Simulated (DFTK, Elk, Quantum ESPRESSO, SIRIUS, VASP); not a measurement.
# Fitting the PBEsol energy curve of HgTe

```yaml
crystal:
  lattice:
    - [0.00000, 3.21450, 3.21450]
    - [3.21450, 0.00000, 3.21450]
    - [3.21450, 3.21450, 0.00000]
  atoms:
    - { symbol: Hg, position: [0.00000, 0.00000, 0.00000] }
    - { symbol: Te, position: [0.75000, 0.75000, 0.75000] }
```

The cell was scaled at fixed shape and fractions and run with Quantum ESPRESSO, PseudoDojo 0.4.1 SR PBEsol standard, cutoff 1088 eV; PBEsol, k mesh 7 × 7 × 7 on the cell of 2 atoms, fermi-dirac occupations of 0.05 eV, no spin polarisation, no spin-orbit coupling. Energies are those that the program minimises, any entropy of the smearing included. For a metal such a mesh isn't converged to the digits shown.

```tsv
V (Å³/atom)	energy over the lowest row (meV/atom)
31.2225	51.65
31.8868	31.64
32.5512	17.05
33.2155	?
33.8798	1.73
34.5441	0.00
35.2084	1.63
```

Fit the third-order Birch-Murnaghan form, give V0, B0 and B′, and predict the energy left open.

With y = (V0/V)^(2/3), E = E0 + (9 V0 B0/16) [(y - 1)³ B′ + (y - 1)² (6 - 4y)]. Least squares through the rows shown give V0 = 34.5411 Å³/atom, E0 = 0.00 meV, B0 = 42.19 GPa (1 eV/Å³ = 160.218 GPa) and B′ = 5.15, with a largest miss of 0.01 meV. At V = 33.2155 the form with these constants gives 7.26 meV; the run gave 7.25 meV an atom. Other set-ups at this level, from all their volumes (Å³/atom, GPa): DFTK, PseudoDojo SR PBEsol 0.4.1 standard (PBEsol): V0 34.549, B0 42.16; Elk, all-electron APW+lo, large basis: V0 34.535, B0 42.03; SIRIUS, PseudoDojo 0.4.1 PBEsol standard (scalar relativistic): V0 34.550, B0 42.16; VASP, PBE PAW files Hg, Te, 520 eV (made for PBE): V0 34.621, B0 41.95.

Wall times with 2 atoms in the input: PBEsol equation of state in Quantum ESPRESSO, 7 min on one thread. Time covers all that its run computed. The hosts were shared with other jobs. Quantum ESPRESSO was version 7.5.
